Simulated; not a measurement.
Input and command of a calculation (plane waves; scalar-relativistic PAW potentials unless the input names others):

```yaml
crystal:
  lattice:
    - [2.226295638, 1.2853523859, 3.97514957]
    - [-2.226295638, 1.2853523859, 3.97514957]
    - [0.0, -2.5707047717, 3.97514957]
  atoms:
    - { symbol: Xx, position: [0.76803116, 0.76803116, 0.76803116] }
    - { symbol: Bi, position: [0.23196749, 0.23196749, 0.23196749] }
basis:
  ecutwfc: 420
kpoints:
  mp_grid: { grid: [12, 12, 12] }
hamiltonian:
  xc: pbe
  dispersion: d3bj
scf:
  occupations: { method: gaussian, width: 0.03 }
  max_iter: 100
output:
  forces: true
  eigenvalues: true
  stress: true
```

```bash
dft run input.yaml --threads 1 --pin off --max-ram 1228MiB --backend cpu --events-out ev --progress --plain --runs-dir out
```

Problem. Will this input run?

Solution. The program refuses it, because of an unknown element (crystal.atoms[0].symbol: "Sb" → "Xx"). With the sound run's settings it is accepted.

Abridged log:
```
Error: YAML parse error: error: line 7 column 17: `Xx` is not an element symbol (H … Og, case-exact)
 --> <input>:7:17
  |
5 |     - [0.0, -2.5707047717, 3.97514957]
6 |   atoms:
7 |     - { symbol: Xx, position: [0.76803116, 0.76803116, 0.76803116] }
  |                 ^ `Xx` is not an element symbol (H … Og, case-exact)
8 |     - { symbol: Bi, position: [0.23196749, 0.23196749, 0.23196749] }
9 | basis:
  |
```